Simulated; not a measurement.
# W3N4: a vibration from a frozen displacement

These are results of an electronic-structure code, DFT PBEsol, scalar-relativistic, plane waves, PAW, not measurements. Settings: plane waves to 420 eV, k-mesh 10×10×10 (Γ-centred), Gaussian smearing 0.15 eV. Spin–orbit coupling is left out, which matters for the heavy elements here. No spin polarisation. Energies are free energies at this smearing, counted from the undisturbed cell; pressure is positive in compression.

The starting cell (relaxed at this level; with this scan's settings it stands at -0.2 GPa; it needn't be the usual structure):

```yaml
crystal:
  lattice:
    - [4.17987, 0.00000, 0.00000]
    - [0.00000, 4.17987, 0.00000]
    - [0.00000, 0.00000, 4.17987]
  atoms:
    - { symbol: W, position: [0.50000, 0.50000, 0.00000] }
    - { symbol: W, position: [0.00000, 0.50000, 0.50000] }
    - { symbol: W, position: [0.50000, 0.00000, 0.50000] }
    - { symbol: N, position: [0.50000, 0.50000, 0.50000] }
    - { symbol: N, position: [0.50000, 0.00000, 0.00000] }
    - { symbol: N, position: [0.00000, 0.50000, 0.00000] }
    - { symbol: N, position: [0.00000, 0.00000, 0.50000] }
```

Every W atom is moved by x along the Cartesian unit vector (0.000, 1.000, 0.000); the cell and all other atoms stay fixed. The cell's volume is 73.03 Å³; the moved atoms weigh 551.520 u together and the others 56.028 u. Some rows repeat others by symmetry and weren't run.

```csv
x (Å),ΔE (meV/cell),total force on the moved atoms along the move (eV/Å),pressure (GPa)
-0.5000,7322.28,46.7013,60.4464
-0.4375,4832.15,33.6956,44.0168
-0.3750,3039.95,23.9952,30.7972
-0.3125,1797.01,16.1634,20.5008
-0.2500,973.92,10.5313,12.5807
-0.1875,456.65,6.1000,6.8101
-0.1250,176.92,3.1724,2.8983
-0.0625,39.62,1.3250,0.5747
0.0000,0.00,0.0000,-0.1874
0.0625,39.62,-1.3250,0.5747
0.1250,176.92,-3.1724,2.8983
0.1875,456.65,-6.1000,6.8101
0.2500,973.92,-10.5313,12.5807
0.3125,1797.01,-16.1634,20.5008
0.3750,3039.95,-23.9952,30.7972
0.4375,4832.15,-33.6956,44.0168
0.5000,7322.28,-46.7013,60.4464
```

**Question.** What frequency belongs to this motion?

**Answer.** The force constant is k = −dF/dx = 21.200 eV/Å², from the parabola through x = -0.0625, 0 and 0.0625. In every cell the moved atoms swing against the rest, so the mass is μ = m₁m₂/(m₁ + m₂) = 50.861 u, and ν̃ = 521.5 cm⁻¹ × √(|k|/μ) = 337 cm⁻¹. Steps this long are already anharmonic: the energies of the same points give k = 20.288 eV/Å², so the harmonic k is uncertain by that gap or more. The pattern needn't be a normal mode: ν̃² is then a weighted mean of the squared nonzero frequencies at the zone centre of this cell, so it lies between the lowest and the highest of them.

**Question.** How far does the harmonic law reach?

**Answer.** At x = -0.500 Å, kx²/2 = 2650.00 meV against the computed 7322.28 meV (+176.3 %): the well stiffens in this direction at large amplitude.

**Question.** The pressure changes with x². What does that say about the frequency under compression?

**Answer.** With E = k(V)x²/2, k ∝ V^(−2γ) and x scaling with the cell as V^(1/3), P − P0 = −∂E/∂V = (2γ − 2/3) ΔE/V. At x = 0.1250 Å, V(P − P0) = 73.03 × 3.08575 / 160.2 eV = 1406.50 meV and ΔE = 176.92 meV, so γ = 1/3 + V(P − P0)/(2ΔE) = 4.31. This is the Grüneisen parameter of the motion under uniform scaling of the cell: shrinking the cell evenly by 1 % in volume raises the frequency by about 4.31 %.

In a metal these slopes depend on the k mesh and the smearing.

Cost: 9 runs of about 3.9 core-minutes in all, on Intel Xeon Processor @ 2.70GHz (shared hosts).